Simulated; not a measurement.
# LaNi2Ge2: the cost of one run

Method: DFT PBE, scalar-relativistic, plane waves, PAW.

1 further run of the same task is left out (set aside as unsound or not needed).

## Step 1: Starting point

The structure is tetragonal, space group I4/mmm (No. 139). The conventional cell has a = 4.206 Å, b = 4.206 Å, c = 9.990 Å, α = 90.00°, β = 90.00°, γ = 90.00°. Around La (site symmetry 4/mmm) lie 10 Ge at 3.26 to 3.65 Å and 8 Ni at 3.26 Å. Ni (site symmetry -4m2) is surrounded by 4 Ge at 2.40 Å. Ge (site symmetry 4mm) has 4 Ni at 2.40 Å and 1 Ge at 2.69 Å as nearest neighbours.

As a file:

```
La Ni Ge
1.0
    -2.10292    2.10292    4.99498
     2.10292   -2.10292    4.99498
     2.10292    2.10292   -4.99498
La Ni Ge
1 2 2
Direct
  0.00000 0.00000 0.00000
  0.25000 0.75000 0.50000
  0.75000 0.25000 0.50000
  0.63474 0.63474 0.00000
  0.36526 0.36526 0.00000
```

It goes back to an entry of the Materials Project.

This cell was relaxed beforehand with the same method: volume 17.67 Å³/atom, gap on the mesh none (metal).

## Step 2: Elastic constants, atoms relaxed

Contents of input.yaml:

```yaml
crystal:
  lattice:
    - [-2.1029215382, 2.1029215382, 4.9949800179]
    - [2.1029215382, -2.1029215382, 4.9949800179]
    - [2.1029215382, 2.1029215382, -4.9949800179]
  atoms:
    - { symbol: La, position: [0.0, 0.0, 0.0] }
    - { symbol: Ni, position: [0.25, 0.75, 0.5] }
    - { symbol: Ni, position: [0.75, 0.25, 0.5] }
    - { symbol: Ge, position: [0.6347363564, 0.6347363564, 0.0] }
    - { symbol: Ge, position: [0.3652636436, 0.3652636436, 0.0] }
basis:
  ecutwfc: 420
kpoints:
  mp_grid: { grid: [6, 6, 6] }
hamiltonian:
  xc: pbe
scf:
  occupations: { method: fermi_dirac, width: 0.15 }
output:
  forces: true
  stress: true
  eigenvalues: true
elastic:
  mode: relaxed_ion
  amplitude: 0.005
  stencil: two_point
```

On the command line:

```sh
$ dft run input.yaml --threads 1 --pin off --max-ram 2560MiB --backend cpu --events-out ev --progress --plain --runs-dir out
```

**Question.** How long does this run take on 1 thread of Arm Neoverse V1, shared host, and how much memory does it need?

About 11 min, with a peak of 0.6 GiB.
